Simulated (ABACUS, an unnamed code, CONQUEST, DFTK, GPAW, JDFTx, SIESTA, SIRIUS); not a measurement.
SiRu: 8 runs at one level of theory

```
CELL_PARAMETERS angstrom
2.91612 0.00000 0.00000
0.00000 2.91612 0.00000
0.00000 0.00000 2.91612
ATOMIC_POSITIONS crystal
Ru 0.00000 0.00000 0.00000
Si 0.50000 0.50000 0.50000
```

The cell comes from a database or a generator and needn't be the stable form of this composition.

Alike in all runs: task single point; functional PBEsol; k mesh 9 × 9 × 9; occupations fermi-dirac, width 0.05 eV; no spin polarisation; no spin-orbit coupling. Pressure is positive in compression and, in plane waves, holds the error of the finite cutoff.

| program and potentials | plane-wave cutoff (eV) | notes | pressure (GPa) |
| --- | --- | --- | --- |
| CONQUEST, PseudoDojo NC PBEsol, DZP, grid cutoff 120 Ha | - | atomic basis | 4.88 |
| GPAW, PAW data sets generated for this functional | 600 | - | -0.21 |
| ABACUS, PseudoDojo NC SR 0.4.1 PBEsol standard, plane waves | 1143 | - | -1.29 |
| DFTK, PseudoDojo SR PBEsol 0.4.1 standard (PBEsol) | 1143 | - | -1.28 |
| unnamed code, all-electron LAPW, scalar-relativistic | - | - | -1.44 |
| SIESTA, files PseudoDojo sr-pbesol-0.4.1-standard, DZP (energy shift 0.003 Ry; two zetas on semicore shells) | - | atomic basis | 1.24 |
| SIRIUS, PseudoDojo 0.4.1 PBEsol standard (scalar relativistic) | 1152 | - | ? |
| JDFTx, PseudoDojo-SR-PBEsol-0.4.1-standard with smoothed tails | 1143 | - | -1.28 |

**Question.** Estimate from the other rows what the run with SIRIUS, PseudoDojo 0.4.1 PBEsol standard (scalar relativistic) gave.

**Answer.** Pressure -1.27 GPa. The other rows, which needn't bracket it: pressure -1.44 to 4.88.

Cost: PBEsol single point in the unnamed code, 3.5 s on one thread. The times give a sense of scale. The hosts were shared, so the times are rough. The unnamed code was a development build.
